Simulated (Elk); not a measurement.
**MgO: near-edge spectrum at the O K edge**

```
CELL_PARAMETERS angstrom
0.00000 2.13515 2.13515
2.13515 0.00000 2.13515
2.13515 2.13515 0.00000
ATOMIC_POSITIONS crystal
Mg 0.00000 0.00000 0.00000
O 0.50000 0.50000 0.50000
```

Atom numbers follow the list: Mg1, O2.

The structure is an experimental refinement, used without relaxation. It was measured hot, at 1305 K.

These are results of Elk 11.2.3 with local patches, DFT, PBE, all-electron APW+lo, Dirac cores, scalar-relativistic bands, not measurements.

The runs use a Γ-centred 10×10×10 k mesh, Fermi–Dirac smearing of 0.272 eV, R·Kmax = 8 on the mean sphere radius, lmax = 10, no spin polarisation; Elk's stock basis has no local orbital for empty d or f shells, so empty levels can lie too high; no run of a second program bears this one out, and levels, gaps and moments can depend on Elk's basis and start.

The O 1s shell is put among the bands by a local orbital, and Im ε is summed over dipole transitions between independent particles: no core hole and no many-body shifts, Lorentzian width 0.27 eV, then smoothed by a Gaussian of σ = 0.45 eV. The mean is that of the xx, yy and zz components. Energies count from the threshold (the core level to the lowest empty state), 508 eV on the Kohn–Sham scale; measured edges lie higher. Heights depend on the basis. Peak positions grow less certain, by 1 to 2 eV, past some 12 eV over an onset, and fine ripples come from the finite k mesh.

Question: Where do the distinct peaks (prominence of 5 units or more within the range shown) of the orientation-averaged spectrum lie (height, with the largest as 100)?

Answer: 7.6 eV (100), 12.8 eV (34).

Question: Tabulate the spectrum, scaled to 100 at the maximum of the mean.

Answer: 
```csv
E − threshold (eV),mean
-1.5,1
-0.5,1
0.4,2
1.4,5
2.3,9
3.3,17
4.2,26
5.2,34
6.1,44
7.1,89
8.1,81
9.0,29
10.0,12
10.9,11
11.9,23
12.8,34
13.8,30
14.7,21
15.7,14
16.6,12
17.6,16
```

The Elk run behind this (2 atoms in its input) took 66 s of wall time on one thread (processor not recorded). The command was `OMP_NUM_THREADS=1 elk`.
